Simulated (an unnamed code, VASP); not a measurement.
Given: the input of a run of VASP 6.6.1 on GaSb.

File POSCAR:

```
GaSb
1.0
    0.0000000000      3.0590000000      3.0590000000
    3.0590000000      0.0000000000      3.0590000000
    3.0590000000      3.0590000000      0.0000000000
Sb Ga
1 1
Direct
    0.7500000000      0.7500000000      0.7500000000
    0.0000000000      0.0000000000      0.0000000000
```

File INCAR.step1:

```
SYSTEM = GaSb
PREC = Accurate
ENCUT = 600
EDIFF = 1E-5
ISMEAR = -1
SIGMA = 0.05
LREAL = .False.
LASPH = .True.
NELM = 100
ALGO = Normal
LWAVE = .True.
LCHARG = .False.
GGA = PE
```

INCAR.step2

```
SYSTEM = GaSb
PREC = Accurate
ENCUT = 600
EDIFF = 1E-6
ISMEAR = -1
SIGMA = 0.05
LREAL = .False.
LASPH = .True.
NELM = 100
ALGO = Normal
ISIF = 3
LWAVE = .False.
LCHARG = .False.
GGA = PS
LHFCALC = .True.
HFSCREEN = 0.2
PRECFOCK = Fast
IBRION = 2
NSW = 60
EDIFFG = -0.02
ISTART = 1
```

KPOINTS

```
regular mesh
0
Gamma
  4 4 4
  0 0 0
```

Potentials or basis: VASP PAW PBE potentials, release 64 (Sb, Ga_d).

Launch:

```bash
$ cat potpaw_PBE.64/Sb/POTCAR potpaw_PBE.64/Ga_d/POTCAR > POTCAR
$ cp INCAR.step1 INCAR
$ mpirun -np 1 vasp_std > vasp.out
$ cp INCAR.step2 INCAR
$ mpirun -np 1 vasp_std > vasp.out
```

Task: Set up the same calculation for the unnamed code. Potentials there: unnamed-code PAW.

Result: As run (the cutoff follows the program's own potentials):

input.yaml

```yaml
crystal:
  lattice:
    - [0.0, 3.059, 3.059]
    - [3.059, 0.0, 3.059]
    - [3.059, 3.059, 0.0]
  atoms:
    - { symbol: Sb, position: [0.75, 0.75, 0.75] }
    - { symbol: Ga, position: [0.0, 0.0, 0.0] }
hamiltonian:
  xc:
    exchange: hjs_pbesol
    correlation: pbesol
    exx: { coeff: 0.25, omega: 0.207 }
  pseudopotentials: { kind: paw }
kpoints:
  mp_grid: { grid: [4, 4, 4] }
scf:
  occupations: { method: fermi_dirac, width: 0.05 }
output:
  forces: true
  stress: true
relax:
  f_tol: 0.01
  max_steps: 40
  cell: { stress_tol: 0.05 }
```

Potentials or basis: unnamed-code PAW.

Launch:

```bash
$ dft run input.yaml --threads 2 --pin off --max-ram 5632MiB --backend cpu --events-out ev --progress --plain --runs-dir out
```

Both were run:

|  | VASP | unnamed code | unnamed code less VASP |
| --- | --- | --- | --- |
| gap on the k mesh at the Fermi level, each at its own relaxed structure (eV) | 1.05 | 0.93 | -0.121 |
| relaxed volume (Å³/atom) | 27.90 | 28.16 | +0.260 |
| relaxed cell length with the largest relative difference (Å) | 4.289 | 4.302 | +0.0133 |
| energy change over the relaxation (meV/atom) | -3 | -1 | +1.9 |

The two sets of potentials don't hold the same shells in valence.

Caveats: the k mesh is coarse (spacing up to 0.44 Å⁻¹), so the values aren't converged, least of all with exact exchange; spin-orbit coupling is left out, which moves the levels of the heavy elements; the PAW data sets were made with another functional, which shifts forces and pressure a little (VASP); the plane-wave basis is chosen anew once the cell has moved, so the energies of steps on either side of that aren't comparable (unnamed code); the PAW data sets come from PBE, with cores solved anew for the run's functional, which leaves a small shift of forces and pressure (unnamed code). A k mesh can miss the band edges.

How long it took:

- unnamed code: 60 s of wall time on 2 threads of an Intel Xeon at 2.7 GHz, started by `dft run input.yaml --threads 2 --pin off --max-ram 5632MiB --backend cpu --events-out ev --progress --plain --runs-dir out`.

Each time is that of a single run on a shared host, so it is rough. The unnamed code's time covers its whole relaxation, of 4 steps. The unnamed code was a development build. These times show the scale of the cost.
